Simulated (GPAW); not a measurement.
TaC: band structure with BLYP

TaC:

```
Ta C
1.0
     0.00000    2.22300    2.22300
     2.22300    0.00000    2.22300
     2.22300    2.22300    0.00000
Ta C
1 1
Direct
  0.00000 0.00000 0.00000
  0.50000 0.50000 0.50000
```

```yaml
Program: GPAW 26.7.0
Task: band structure
Functional: BLYP
Potentials_or_basis: PAW data sets generated in the run's folder for this functional
Cutoff: 800 eV
Basis: pw
k_mesh: 10 × 10 × 10
Occupations: fermi-dirac, width 0.05 eV
Spin: no spin polarisation
Eigensolver: davidson
Maxiter: 150
Band_path: GXWKGLUWLK,UX
Band_points: 80
```

The pressure is 15.6 GPa. The band gap along the path is none (metal or under the smearing width).

Levels at the corners of the path, in eV from the Fermi level:
```
point  band 5  band 6  band 7  band 8  band 9  band 10  band 11  band 12
    Γ  -14.64   -1.26   -1.26   -1.26   -0.51    -0.51    -0.51     0.69
    X  -12.66   -4.41   -4.36   -1.72   -1.72     2.60     4.04     4.04
    W  -11.77   -5.23   -4.81   -4.81    1.64     1.64     4.05     5.07
    K  -11.88   -5.73   -4.71   -3.81   -0.52     3.13     3.96     6.28
    Γ  -14.64   -1.26   -1.26   -1.26   -0.51    -0.51    -0.51     0.69
    L  -10.30   -8.53   -5.45   -5.45    2.69     2.69     3.71     5.82
    U  -11.88   -5.73   -4.71   -3.81   -0.52     3.13     3.96     6.28
    W  -11.77   -5.23   -4.81   -4.81    1.64     1.64     4.05     5.07
    L  -10.30   -8.53   -5.45   -5.45    2.69     2.69     3.71     5.82
    K  -11.88   -5.73   -4.71   -3.81   -0.52     3.13     3.96     6.28
    U  -11.88   -5.73   -4.71   -3.81   -0.52     3.13     3.96     6.28
    X  -12.66   -4.41   -4.36   -1.72   -1.72     2.60     4.04     4.04
```

Wall time 46 s on 1 thread of Arm Neoverse V1 (shared host), peak memory 0.24 GiB.

Caveat: so large a pressure means that the cell lies far from this level's equilibrium, or that cutoff or potentials fall short; spin-orbit coupling is left out, which moves the levels of the heavy elements.
